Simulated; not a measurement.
**One structure, 3 elements: TiO2, ZrO2, HfO2**

Plane-wave DFT with scalar-relativistic PAW potentials, cutoff 500 eV, Γ-centred meshes chosen by cell and gap, Gaussian smearing with energies taken to zero width. Every cell was relaxed (cell and atoms) in a run of its own, within the symmetry of its start. Functional: r2SCAN.

All members share space group P2_1/c and the same sites; only the element on one set of sites changes (Ti, Zr, Hf). Members needn't be the stable form of their composition. Energies over the elements, where given, are against the elements' standard states in the same functional (H₂, N₂, O₂ and halogens uncorrected, Hg as a solid). The first member:

Space group P2_1/c (No. 14). a = 4.804 Å, b = 4.866 Å, c = 5.041 Å, α = 90.00°, β = 99.88°, γ = 90.00°
| atom | site | symmetry | x | y | z |
| --- | --- | --- | --- | --- | --- |
| Ti | 4e | 1 | 0.2770 | 0.4455 | 0.7145 |
| O | 4e | 1 | 0.4463 | 0.7420 | 0.9634 |
| O | 4e | 1 | 0.0635 | 0.3223 | 0.3522 |

Task: How do size, gap and binding change down the group?

Result:
| compound | V (Å³/atom) | a (Å) | b (Å) | c (Å) | gap on mesh (eV) | energy over elements (eV/atom) |
| --- | --- | --- | --- | --- | --- | --- |
| TiO2 | 9.67 | 4.804 | 4.866 | 5.041 | 2.70 | -3.291 |
| ZrO2 | 11.81 | 5.154 | 5.226 | 5.332 | 4.16 | -3.746 |
| HfO2 | 11.54 | 5.114 | 5.182 | 5.295 | 4.59 | -3.802 |

Over the series the volume has no steady trend down the group (least for Ti); the gap widens; binding against the elements strengthens. Hf is no larger than Zr here (11.54 against 11.81 Å³/atom), as one expects from the lanthanide contraction and relativistic shrinking of 6s.

Spin-orbit coupling is left out, which matters for the bands of heavy elements.

Time and hardware: 6 timed runs behind this (inputs of 2 to 12 atoms) took 15 s to 8.5 min of wall time each (median 3 min), on 1 to 4 threads of various AMD EPYC, Arm Neoverse and Intel Xeon processors (where recorded). Launch command of the longest: `dft run input.yaml --threads 2 --pin off --max-ram 5120MiB --backend cpu --events-out ev --progress --plain --runs-dir out`. Some hosts were shared, and the program was a development build.
